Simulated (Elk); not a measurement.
**W: equation of state with LDA**

Crystal: W.

```
W
1.0
    -1.58234    1.58234    1.58234
     1.58234   -1.58234    1.58234
     1.58234    1.58234   -1.58234
W
1
Direct
  0.00000 0.00000 0.00000
```

- Program: Elk 11.2.3 (patched build)
- Task: equation of state
- Functional: LDA
- Potentials or basis: APW+lo converged
- rgkmax: 10
- k mesh: 12 × 12 × 12
- Occupations: fermi-dirac, width 0.05 eV
- Spin: no spin polarisation

| Property | Result |
| --- | --- |
| Equilibrium volume | 15.40 Å³/atom |
| Bulk modulus | 326 GPa |
| Pressure derivative of the bulk modulus | 3.9 |

Energy against volume, from the lowest point:
```csv
volume (Å³/atom),energy (meV/atom)
14.897,16.34
15.214,1.16
15.531,0.00
15.848,11.63
16.165,34.69
16.482,68.15
16.798,111.00
```

All runs of the series together: 3.6 min on 4 threads of Intel(R) Xeon(R) Processor @ 2.50GHz (Skylake/Cascade Lake), on a shared host.

The run has no spin-orbit coupling, so splittings on W are missing. Zero-point motion and thermal expansion aren't in these numbers.
